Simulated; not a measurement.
Runs of the program on EuCd2P2. The structure is trigonal, space group P-3m1 (No. 164). The conventional cell has a = 4.340 Å, b = 4.340 Å, c = 7.133 Å, α = 90.00°, β = 90.00°, γ = 120.00°. Eu (site symmetry -3m) has 6 P at 3.06 Å as nearest neighbours. Around Cd (site symmetry 3m) lie 4 P at 2.64 to 2.79 Å. Around P (site symmetry 3m) lie 4 Cd at 2.64 to 2.79 Å. The cell is a database's computed one.

```tsv
task	level	spin	cell	k mesh	points for each segment of the path	gap on the mesh (eV)	pressure (GPa)	moment (μB)	relaxed volume (Å³/atom)	largest force (eV/Å)
band structure	LDA	collinear, ferromagnetic start	as given	7 × 7 × 4	14	none	-5.1	6.96	-	0.02
relaxation of cell and atoms	revPBE	collinear, ferromagnetic start	relaxed	7 × 7 × 4	-	-	0.0	6.97	(a)	-
band structure	LDA	non-collinear, ferromagnetic start, SOC	as given	5 × 5 × 3	14	none	-5.1	(b)	-	0.02
relaxation of cell and atoms	LDA	collinear, ferromagnetic start	relaxed	7 × 7 × 4	-	-	0.0	(c)	21.23	-
relaxation of cell and atoms	BLYP	collinear, ferromagnetic start	relaxed	7 × 7 × 4	-	-	0.0	6.95	25.13	0.01
```

Alike in all rows: potentials or basis built-in PAW; cutoff (eV) 420; smearing fermi-dirac 0.05 eV.

Q: Estimate the missing entries.

A: (a) 24.08; (b) 6.87; (c) 6.99.

Caveats: a cell with one magnetic atom can't hold antiferromagnetic order, which such compounds often take; without U or exact exchange the f levels are misplaced, which can close gaps and shift moments and volumes; the PAW data sets come from PBE, with cores solved anew for the run's functional, which leaves a small shift of forces and pressure; spin-orbit coupling is left out, which moves the levels of the heavy elements (some runs); the plane-wave basis is chosen anew once the cell has moved, so the energies of steps on either side of that aren't comparable (some runs); the thresholds are loose for stress (some runs).

A k mesh can miss the band edges, and rows without SOC leave out spin-orbit coupling on Cd, Eu.

A gap of «none» marks a metal or a gap under the smearing width.

Runs at the PBE level aren't shown here.

Wall time of the runs with 5 atoms in the input: LDA band structure, 21 s; LDA cell relaxation, 28 s; revPBE cell relaxation, 28 s; BLYP cell relaxation, 29 s; LDA band structure with spin-orbit coupling, 2.1 min. They ran on 2 threads of AMD EPYC 9R14 (Zen 4). Launch command: `dft run input.yaml --threads 2 --pin off --max-ram 5632MiB --backend cpu --events-out ev --progress --plain --runs-dir out`. Each time covers all that its run computed. The hosts were shared, and the program was a development build.
